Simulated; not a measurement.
# ⁴¹K nuclear quadrupole resonance in K₃VS₄

Cell: an entry of the Crystallography Open Database (COD), ions relaxed with PBE at fixed cell.

```cif
data_K3VS4
_symmetry_space_group_name_H-M 'Pnma'
_symmetry_Int_Tables_number 62
_cell_length_a 9.1430
_cell_length_b 10.5900
_cell_length_c 9.1070
_cell_angle_alpha 90.000
_cell_angle_beta 90.000
_cell_angle_gamma 90.000
loop_
_atom_site_label
_atom_site_type_symbol
_atom_site_symmetry_multiplicity
_atom_site_Wyckoff_symbol
_atom_site_fract_x
_atom_site_fract_y
_atom_site_fract_z
K1 K 8 d 0.0519 0.9545 0.2078
K9 K 4 c 0.1398 0.2500 0.4132
V V 4 c 0.2170 0.2500 0.9856
S17 S 4 c 0.9991 0.2500 0.0790
S21 S 4 c 0.1989 0.2500 0.7497
S25 S 8 d 0.3314 0.0820 0.0526
```

One atom of each set is listed.

Level of theory: DFT, PBE, plane waves and PAW, scalar-relativistic, 420 eV cutoff, Γ-centred 3×3×3 k-points, Fermi–Dirac smearing 0.02 eV.

⁴¹K: I = 3/2, Q = 73.40 mb (year-2017 value). Static lattice, zero field.

Sites with a gradient: K1 (8 atoms; 7 S at 3.17–3.42 Å; also 1 K at 3.73 Å); K9 (4 atoms; 5 S at 3.11–3.35 Å; also 2 K at 3.73 Å, 2 S at 3.75 Å).

**Question.** The simulated spectrum has lines at 1.16, 1.63 MHz. Sort them into the sets that belong together, and say which site each set most likely comes from.

**Answer.** For I = 3/2 there is one line, ν = (|C_Q|/2)(1 + η²/3)^½. K1: 1.16 MHz (|C_Q| = 2.13 MHz, η = 0.73). K9: 1.63 MHz (|C_Q| = 3.11 MHz, η = 0.56).

The sites follow from the calculation. Like point charges on the first shell alone (each adding as 1/d³) would give the same order.

The relaxation (5 steps) took 1.7 min of wall time (6 min of CPU time) and 3.4 GiB at its peak, on 4 threads of Intel Xeon Platinum 8259CL CPU @ 2.50GHz (Skylake/Cascade Lake) (x86_64; 16 cores open to the job, memory cap 8.0 GiB, no GPU), a shared host with a load of 0.5 a core.
